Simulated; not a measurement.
HfO2 with Sn replacing Hf: Gradients around a point defect

Defect: Sn replacing Hf, neutral cell, 24 atoms; a supercell of HfO2 (space group P4_2/nmc) built from a Materials Project structure (computed, not necessarily an observed phase), with all atoms left at the host's positions.

Space group I-4m2 (No. 119); a = 7.1160, c = 10.3437 Å.

```
site  Wyckoff  site symmetry       x       y       z
  Sn       2d           -4m2  0.5000  0.0000  0.2500
 Hf2       2c           -4m2  0.5000  0.0000  0.7500
 Hf3       4e           2mm.  0.5000  0.5000  0.2500
 Hf5       8g            ..2  0.2500  0.7500  0.0000
  O9       8i            .m.  0.2500  0.0000  0.3486
 O10       8i            .m.  0.7500  0.5000  0.3486
 O13       8i            .m.  0.5000  0.7500  0.4014
 O14       8i            .m.  0.0000  0.2500  0.4014
```

One atom of each set is listed; the run and its k-mesh use a cell of 24 atoms with edges of 7.22, 7.22, 7.22 Å.

Method: Kohn–Sham DFT, PBE, plane waves and PAW, scalar-relativistic, 420 eV cutoff, Γ-centred 4×4×4 k-points, Fermi–Dirac smearing 0.01 eV.

Conventions: |V_zz| ≥ |V_yy| ≥ |V_xx|, η = (V_xx − V_yy)/V_zz, C_Q = eQV_zz/h.

Moments used: Q(17O) = -25.58 mb; Q(177Hf) = 3365 mb. A dash for C_Q marks nuclei without such a moment.

The last gradient column comes from a run on the pure host: its own cell of 6 atoms at the same lattice, PBE, 9×9×7 k-points, atoms as given. Small differences can come from the two k-meshes. Its pressure is 10 GPa.

(1) List the sites by distance from the defect with their parameters.

Results:

(1) The run is not spin-polarised.

```tsv
site	atoms alike	distance (Å)	to the next image (Å)	V_zz (10²¹ V/m²)	η	C_Q (MHz)	V_zz (η) in the pure host
Sn	1	0.00	7.12	6.66	0.00	–	Hf 14.79 (0.00)
O9	4	2.05	5.43	4.94	0.17	-3.06	0.89 (0.00)
O13	4	2.37	5.37	1.22	0.04	-0.755	0.89 (0.00)
Hf3	2	3.56	3.56	16.69	0.17	1358	14.79 (0.00)
Hf5	4	3.61	3.61	14.65	0.03	1192	14.79 (0.00)
O14	4	4.02	4.28	1.30	0.02	-0.802	0.89 (0.00)
O10	4	4.11	4.11	0.81	0.02	-0.500	0.89 (0.00)
Hf2	1	5.03	5.03	14.93	0.00	1215	14.79 (0.00)
```

Against the pure host, among the host's own atoms, the gradient tensor moves most on O9 at 2.05 Å, by 5.39 along its most changed direction (V_zz from 0.89 to 4.94, now along another axis); on Hf2, the farthest listed (5.03 Å), it moves by 0.15. On O9 the largest value lies along another axis than in the host, so the two V_zz can't be compared directly.

The impurity has 8 O at 2.05–2.37 Å. Its isomer shift, from the density at the nucleus and a line fitted to measured compounds (rms miss 0.12 mm/s), is 0.11 mm/s against SnO₂, with ΔE_Q = -0.55 mm/s.

The defect repeats with the cell of 24 atoms, so it feels its images. Hf3, Hf5, O14, O10 and Hf2 lie about as near to a second image as to the first, so V_zz and η there (zeros too) aren't those beside a lone defect. Without spin–orbit coupling the gradients at and beside Hf can be off by some per cent, at some sites by more. The cell keeps the host's lattice, and with the defect in it the PBE pressure is 10 GPa. The neighbours have not yet relaxed around the defect (largest force 0.34 eV/Å), and relaxing can change the values around it severalfold.

Of two timed runs behind this (inputs of 6 to 24 atoms), the shorter took 28 s of wall time and the longer 4.3 min, on one thread of AMD EPYC 7571 or Arm Neoverse N1. Launch command: `dft run input.yaml --threads 1 --pin off --max-ram 3072MiB --backend cpu --events-out ev --progress --plain --runs-dir out`. The machines were shared, and the program was a development build.
